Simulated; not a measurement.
**SrN₂ from a semilocal functional to hybrids**

```cif
data_structure
_symmetry_space_group_name_H-M 'I4/mmm'
_symmetry_Int_Tables_number 139
_cell_length_a 3.8172
_cell_length_b 3.8172
_cell_length_c 6.2651
_cell_angle_alpha 90.000
_cell_angle_beta 90.000
_cell_angle_gamma 90.000
_cell_volume 91.29
loop_
_atom_site_label
_atom_site_type_symbol
_atom_site_symmetry_multiplicity
_atom_site_Wyckoff_symbol
_atom_site_fract_x
_atom_site_fract_y
_atom_site_fract_z
_atom_site_occupancy
Sr1 Sr 2 a 0.00000 0.00000 0.00000 1
N1 N 4 e 0.00000 0.00000 0.40028 1
```

All runs: unnamed code, plane waves and PAW, scalar-relativistic (no spin–orbit coupling), 6×6×6 k-mesh, Gaussian smearing of 0.05 eV, no spin polarisation. Semilocal reference PBE: gap zero (metallic on this mesh), pressure 1.2 GPa. The hybrids carry no U.

What gap and pressure does HSE06-type hybrid with a screening parameter of 0.1 Å⁻¹ give at this geometry?

Gap zero (metallic on this mesh), pressure -2.4 GPa.

And the other functionals?


```csv
functional,gap,pressure (GPa),stress xx / yy / zz (GPa),cutoff (eV),core-seconds
HSE06-type hybrid with an exact-exchange fraction of 0.1,zero (metallic on this mesh),-0.2,0.7 / 0.7 / -2.0,420,38
HSE06-type hybrid with a screening parameter of 0.1 Å⁻¹,zero (metallic on this mesh),-2.4,-0.2 / -0.2 / -6.7,420,49
LC-wPBE,zero (metallic on this mesh),-4.5,-1.8 / -1.8 / -9.9,420,85
revPBE0,zero (metallic on this mesh),-0.7,1.2 / 1.2 / -4.5,420,53
PBE0-type hybrid with an exact-exchange fraction of 0.35,zero (metallic on this mesh),-4.0,-0.9 / -0.9 / -10.0,420,55
```

On shared hosts the hybrid runs at the reference's cutoff took roughly 22 to 50 times the core time of the semilocal one on the same mesh, with some more bands.

Caveats: at least one run has a pressure over 8 GPa or diagonal stresses over 5 GPa apart; core times come from shared hosts and scatter; exact exchange suits metals badly: it thins the states at the Fermi level; filled bands differ between k-points; gaps are read on a coarse mesh; in at least one run the atoms feel forces of over 1 eV/Å; stress loosely converged; the mesh of this hybrid run is coarse for a metal.

Hardware for the timed runs behind this: 4 threads of Arm Neoverse V2. The machines were shared, and the program was a development build.
